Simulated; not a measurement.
## How much does the functional matter for the cell of ScCuO2?

The starting cell is an entry of the Crystallography Open Database (1987):

```
Sc Cu O
1.0
     1.60775    0.92823    5.69633
    -1.60775    0.92823    5.69633
     0.00000   -1.85647    5.69633
Sc Cu O
1 1 2
Direct
  0.50000 0.50000 0.50000
  0.00000 0.00000 0.00000
  0.10520 0.10520 0.10520
  0.89480 0.89480 0.89480
```

Atoms and cell were relaxed at zero pressure with plane-wave PAW DFT (one set of PAW datasets, made under PBE, for all functionals; 420 eV, r2SCAN 500 eV; 8×8×8 Γ-centred mesh, fermi-dirac occupations of width 0.020 eV; no spin polarisation, no spin-orbit coupling, no dispersion correction), keeping the symmetry (R-3m, No. 166).

Q: What cells do LDA, PBEsol, PBE, r2SCAN give?

A: The relaxed conventional cells:

```json
{"functional": "LDA", "a (Å)": "3.167", "c (Å)": "16.750", "volume (Å³/atom)": "12.13"}
{"functional": "PBEsol", "a (Å)": "3.203", "c (Å)": "16.931", "volume (Å³/atom)": "12.53"}
{"functional": "PBE", "a (Å)": "3.244", "c (Å)": "17.148", "volume (Å³/atom)": "13.03"}
{"functional": "r2SCAN", "a (Å)": "3.218", "c (Å)": "17.026", "volume (Å³/atom)": "12.72"}
{"functional": "the entry", "a (Å)": "3.216", "c (Å)": "17.089", "volume (Å³/atom)": "12.75"}
```

LDA gives the smallest volume and PBE the largest, 7.4 % more, the usual order, since LDA overbinds and PBE's gradient terms loosen the lattice. Against the entry's volume: LDA -4.9 %, PBEsol -1.7 %, PBE +2.2 %, r2SCAN -0.2 %; r2SCAN comes nearest.

Caveats: each relaxation keeps the start's symmetry, so a distorted cell may lie lower; computed cells are at 0 K with fixed nuclei, while the entry holds thermal expansion, often some tenths of a per cent in volume and more in soft crystals.

Cost: 5 timed runs behind this (inputs of 4 atoms) needed 23 to 57 s of wall time each (median 26 s), on 2 threads of Intel Xeon Platinum 8259CL (Skylake/Cascade Lake). Launch command: `dft run input.yaml --threads 2 --pin off --max-ram 5632MiB --backend cpu --events-out ev --progress --plain --runs-dir out`. The hosts were shared, and the program was a development build.
